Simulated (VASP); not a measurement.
# AlPt (P2_13) in VASP: further runs, part 3 of 4

VASP 6.6.1. Earlier steps stand in the parts before.

## Step 5: Band structure, PBE

File POSCAR:

```
AlPt
1.0
    4.8789320700      0.0000000000      0.0000000000
    0.0000000000      4.8789320700      0.0000000000
    0.0000000000      0.0000000000      4.8789320700
Pt Al
4 4
Direct
    0.8449369400      0.6550630600      0.3449369400
    0.6550630600      0.3449369400      0.8449369400
    0.3449369400      0.8449369400      0.6550630600
    0.1550630600      0.1550630600      0.1550630600
    0.1559679000      0.3440321000      0.6559679000
    0.3440321000      0.6559679000      0.1559679000
    0.6559679000      0.1559679000      0.3440321000
    0.8440321000      0.8440321000      0.8440321000
```

File INCAR.step1:

```
SYSTEM = AlPt
PREC = Accurate
ENCUT = 600
EDIFF = 1E-7
ISMEAR = -1
SIGMA = 0.05
LREAL = .False.
LASPH = .True.
NELM = 100
ALGO = Fast
ISIF = 2
LWAVE = .False.
LCHARG = .True.
LMAXMIX = 4
GGA = PE
```

File KPOINTS.step1:

```
regular mesh
0
Gamma
  5 5 5
  0 0 0
```

File INCAR.step2:

```
SYSTEM = AlPt
PREC = Accurate
ENCUT = 600
EDIFF = 1E-7
ISMEAR = 0
SIGMA = 0.05
LREAL = .False.
LASPH = .True.
NELM = 100
ALGO = Fast
ISIF = 2
LWAVE = .False.
LCHARG = .False.
LMAXMIX = 4
GGA = PE
ICHARG = 11
```

File KPOINTS.step2:

```
path GXMGRX,MR
10
line-mode
reciprocal
 0.0000000000  0.0000000000  0.0000000000  G
 0.0000000000  0.5000000000  0.0000000000  X

 0.0000000000  0.5000000000  0.0000000000  X
 0.5000000000  0.5000000000  0.0000000000  M

 0.5000000000  0.5000000000  0.0000000000  M
 0.0000000000  0.0000000000  0.0000000000  G

 0.0000000000  0.0000000000  0.0000000000  G
 0.5000000000  0.5000000000  0.5000000000  R

 0.5000000000  0.5000000000  0.5000000000  R
 0.0000000000  0.5000000000  0.0000000000  X

 0.5000000000  0.5000000000  0.0000000000  M
 0.5000000000  0.5000000000  0.5000000000  R
```

Potentials or basis: VASP PAW PBE potentials, release 64 (Pt_GW, Al_GW).

On the command line:

```
cat potpaw_PBE.64/Pt_GW/POTCAR potpaw_PBE.64/Al_GW/POTCAR > POTCAR
cp INCAR.step1 INCAR
cp KPOINTS.step1 KPOINTS
mpirun -np 1 vasp_std > vasp.out
cp INCAR.step2 INCAR
cp KPOINTS.step2 KPOINTS
mpirun -np 1 vasp_std > vasp.out
```

OUTCAR:

```text
SYSTEM = AlPt
   PREC = Accurate
   ENCUT = 600
   EDIFF = 1E-7
   ISMEAR = 0
   LREAL = .False.
   LASPH = .True.
   NELM = 100
   ISIF = 2
   GGA = PE
   ICHARG = 11

 ion  position               nearest neighbor table
   1  0.845  0.655  0.345-   6 2.60   7 2.60   8 2.60   7 2.61   8 2.61   6 2.61   5 2.63   2 3.02
                             2 3.02   3 3.02   4 3.02   3 3.02   4 3.02
   2  0.655  0.345  0.845-   5 2.60   7 2.60   8 2.60   5 2.61   7 2.61   8 2.61   6 2.63   1 3.02
                             1 3.02   3 3.02   3 3.02   4 3.02   4 3.02
   3  0.345  0.845  0.655-   5 2.60   6 2.60   8 2.60   6 2.61   5 2.61   8 2.61   7 2.63   1 3.02
                             4 3.02   2 3.02   2 3.02   1 3.02   4 3.02
   4  0.155  0.155  0.155-   5 2.60   6 2.60   7 2.60   7 2.61   6 2.61   5 2.61   8 2.63   2 3.02
                             3 3.02   1 3.02   3 3.02   1 3.02   2 3.02
   5  0.156  0.344  0.656-   2 2.60   3 2.60   4 2.60   3 2.61   4 2.61   2 2.61   1 2.63
   6  0.344  0.656  0.156-   1 2.60   3 2.60   4 2.60   1 2.61   3 2.61   4 2.61   2 2.63
   7  0.656  0.156  0.344-   1 2.60   2 2.60   4 2.60   2 2.61   1 2.61   4 2.61   3 2.63
   8  0.844  0.844  0.844-   1 2.60   2 2.60   3 2.60   3 2.61   2 2.61   1 2.61   4 2.63

  LATTYP: Found a simple cubic cell.
 ALAT       =     4.8789320700

  Lattice vectors:

 A1 = (   4.8789320700,   0.0000000000,   0.0000000000)
 A2 = (   0.0000000000,   4.8789320700,   0.0000000000)
 A3 = (   0.0000000000,   0.0000000000,   4.8789320700)

Analysis of symmetry for initial positions (statically):
=====================================================================
 Subroutine PRICEL returns:
 Original cell was already a primitive cell.

 Routine SETGRP: Setting up the symmetry group for a
 simple cubic supercell.

 Subroutine GETGRP returns: Found 12 space group operations
 (whereof  3 operations were pure point group operations)
 out of a pool of 48 trial point group operations.

The static configuration has the point symmetry C_3 .
 The point group associated with its full space group is T   .

[... 137 lines left out ...]
  Fermi-wavevector in a.u.,A,eV,Ry     =   1.252423  2.366737 21.341614  1.568564
  Thomas-Fermi vector in A             =   2.386324
   LORBIT       =      0    0 simple, 1 ext, 2 COOP (PROOUT), +10 PAW based schemes
   GGA     = PE    functional components
   LHFCALC =     F    Hartree Fock is set to
   AEXX    =    0.0000 exact exchange contribution
   IVDW    =     0    specifies the selected vdW correction
   LEPSILON=     F    determine dielectric tensor
   LRPA    =     F    only Hartree local field effects (RPA)
 non-spin polarized calculation
 RMM-DIIS sequential band-by-band and
 Gauss-broadening in eV      SIGMA  =   0.05
  energy-cutoff  :      600.00
  volume of cell :      116.14
 maximum number of plane-waves:      3912
 NGX is ok and might be reduce to    40

 number of electron      52.0000006 magnetization

 Free energy of the ion-electron system (eV)
  ---------------------------------------------------
  ext. energy  EPLUGINS =         0.00000000
  ---------------------------------------------------
  free energy    TOTEN  =       -47.86744541 eV

  energy without entropy =      -47.86452300  energy(sigma->0) =      -47.86598421

 E-fermi :   9.6409     XC(G=0): -12.3401

 val. band max:        9.6060289548   @ k =   0.1111   0.1111   0.0000
 cond. band min:       9.6509366865   @ k =   0.5000   0.5000   0.1111
 fundamental gap:      0.0449077317
 Fermi energy:         9.6409018529

 k-point     1 :       0.0000    0.0000    0.0000
  band No.  band energies     occupation
      1      -1.4816      2.00000
      2       2.8097      2.00000
      3       2.8097      2.00000
      4       2.8097      2.00000
      5       4.2887      2.00000
      6       4.2887      2.00000
[... 805 lines left out ...]
     30      13.0017      0.00000
     31      13.6247      0.00000

 [... further k-points ...]
[... 5 lines left out ...]
  --------------------------------------------------------------------------------------
  -------------------------------------------------------------------------------------
  Total        5.9634238      5.9634238      5.9634238      0.0000000     -0.0000000      0.0000000
  in kB       82.2681901     82.2681901     82.2681901      0.0000000     -0.0000000      0.0000000
  external PRESSURE =      82.2681901 kB  Pullay stress =       0.0000000 kB

 VOLUME and BASIS-vectors are now :
 -----------------------------------------------------------------------------
  energy-cutoff  :      600.00
  volume of cell :      116.14
      direct lattice vectors                 reciprocal lattice vectors
     4.878932070  0.000000000  0.000000000     0.204962886  0.000000000  0.000000000
     0.000000000  4.878932070  0.000000000     0.000000000  0.204962886  0.000000000
     0.000000000  0.000000000  4.878932070     0.000000000  0.000000000  0.204962886

 POSITION                                       TOTAL-FORCE (eV/Angst)
 -----------------------------------------------------------------------------------
      4.12239      3.19601      1.68292        -0.064973      0.064973     -0.064973
      3.19601      1.68292      4.12239         0.064973     -0.064973     -0.064973
      1.68292      4.12239      3.19601        -0.064973     -0.064973      0.064973
      0.75654      0.75654      0.75654         0.064973      0.064973      0.064973
      0.76096      1.67851      3.20042        -0.022906      0.022906     -0.022906
      1.67851      3.20042      0.76096         0.022906     -0.022906     -0.022906
      3.20042      0.76096      1.67851        -0.022906     -0.022906      0.022906
      4.11798      4.11798      4.11798         0.022906      0.022906      0.022906
 -----------------------------------------------------------------------------------
    total drift:                                0.000000     -0.000000      0.000000

  FREE ENERGIE OF THE ION-ELECTRON SYSTEM (eV)
  ---------------------------------------------------
  free  energy   TOTEN  =       -47.8674454145 eV

  energy  without entropy=      -47.8645230035  energy(sigma->0) =      -47.86598421
```

OSZICAR.step1:

```text
N       E                     dE             d eps       ncg     rms          rms(c)
DAV:   1     0.385298890324E+03    0.38530E+03   -0.26363E+04  1014   0.177E+03
DAV:   2    -0.107777693490E+02   -0.39608E+03   -0.38095E+03  1188   0.516E+02
DAV:   3    -0.475375966697E+02   -0.36760E+02   -0.35823E+02  1356   0.130E+02
[... 15 lines left out ...]
RMM:  19    -0.477520903656E+02   -0.86790E-06   -0.85342E-06   744   0.123E-02    0.355E-04
RMM:  20    -0.477520908264E+02   -0.46077E-06   -0.43630E-06   679   0.109E-02    0.109E-03
RMM:  21    -0.477520910465E+02   -0.22012E-06   -0.22012E-06   674   0.997E-03    0.119E-03
RMM:  22    -0.477520911673E+02   -0.12078E-06   -0.12063E-06   651   0.977E-03    0.120E-03
RMM:  23    -0.477520912277E+02   -0.60350E-07   -0.60402E-07   602   0.912E-03
   1 F= -.47752091E+02 E0= -.47746320E+02  d E =-.115424E-01
```

It took 10 min on 1 thread of Intel Xeon Platinum 8488C (Sapphire Rapids), shared host; peak memory 0.4 GiB.

Results:

- Band gap along the path: none (metal or under the smearing width)

Levels at the corners of the path, in eV from the Fermi level:
| point | band 24 | band 25 | band 26 | band 27 | band 28 | band 29 |
| --- | --- | --- | --- | --- | --- | --- |
| Γ | -1.77 | -0.26 | -0.26 | -0.26 | 4.16 | 4.18 |
| X | -1.54 | -0.71 | -0.71 | 1.20 | 1.20 | 2.67 |
| X | -1.54 | -0.71 | -0.71 | 1.20 | 1.20 | 2.67 |
| M | -2.23 | 0.33 | 0.33 | 1.26 | 1.26 | 2.76 |
| M | -2.23 | 0.33 | 0.33 | 1.26 | 1.26 | 2.76 |
| Γ | -1.77 | -0.26 | -0.26 | -0.26 | 4.15 | 4.16 |
| Γ | -1.77 | -0.26 | -0.26 | -0.26 | 4.16 | 4.20 |
| R | -2.53 | -0.85 | -0.85 | -0.85 | -0.85 | 6.48 |
| R | -2.53 | -0.85 | -0.85 | -0.85 | -0.85 | 6.48 |
| X | -1.54 | -0.71 | -0.71 | 1.20 | 1.20 | 2.67 |
| M | -2.23 | 0.33 | 0.33 | 1.26 | 1.26 | 2.76 |
| R | -2.53 | -0.85 | -0.85 | -0.85 | -0.85 | 6.48 |

Caveat: the log is that of the step along the path at fixed density, whose energy, stress, charges and moments have no meaning; spin-orbit coupling is left out, which moves the levels of the heavy elements.

## Step 6: Band structure, PBE

POSCAR is that of step 5.

INCAR.step1 is that of step 5.

KPOINTS.step1 is that of step 5.

INCAR.step2 is that of step 5.

KPOINTS.step2 is that of step 5.

Potentials or basis: VASP PAW PBE potentials, release 54 (Pt, Al).

On the command line:

```
cat potpaw_PBE.54/Pt/POTCAR potpaw_PBE.54/Al/POTCAR > POTCAR
cp INCAR.step1 INCAR
cp KPOINTS.step1 KPOINTS
mpirun -np 1 vasp_std > vasp.out
cp INCAR.step2 INCAR
cp KPOINTS.step2 KPOINTS
mpirun -np 1 vasp_std > vasp.out
```

Run time: 3.8 min. Hardware: 1 thread of Intel Xeon Platinum 8488C (Sapphire Rapids), shared host; peak memory 0.35 GiB.

It converged, with:

```yaml
Band_gap_along_the_path: none (metal or under the smearing width)
```

Levels at the corners of the path, in eV from the Fermi level:
| point | band 24 | band 25 | band 26 | band 27 | band 28 | band 29 |
| --- | --- | --- | --- | --- | --- | --- |
| Γ | -1.77 | -0.26 | -0.26 | -0.26 | 4.15 | 4.15 |
| X | -1.54 | -0.71 | -0.71 | 1.20 | 1.20 | 2.67 |
| X | -1.54 | -0.71 | -0.71 | 1.20 | 1.20 | 2.67 |
| M | -2.22 | 0.33 | 0.33 | 1.26 | 1.26 | 2.76 |
| M | -2.22 | 0.33 | 0.33 | 1.26 | 1.26 | 2.76 |
| Γ | -1.77 | -0.26 | -0.26 | -0.26 | 4.15 | 4.15 |
| Γ | -1.77 | -0.26 | -0.26 | -0.26 | 4.15 | 4.15 |
| R | -2.52 | -0.84 | -0.84 | -0.84 | -0.84 | 6.48 |
| R | -2.52 | -0.84 | -0.84 | -0.84 | -0.84 | 6.48 |
| X | -1.54 | -0.71 | -0.71 | 1.20 | 1.20 | 2.67 |
| M | -2.22 | 0.33 | 0.33 | 1.26 | 1.26 | 2.76 |
| R | -2.52 | -0.84 | -0.84 | -0.84 | -0.84 | 6.48 |

Caveat: the log is that of the step along the path at fixed density, whose energy, stress, charges and moments have no meaning; spin-orbit coupling is left out, which moves the levels of the heavy elements.

[end of part 3 of 4]
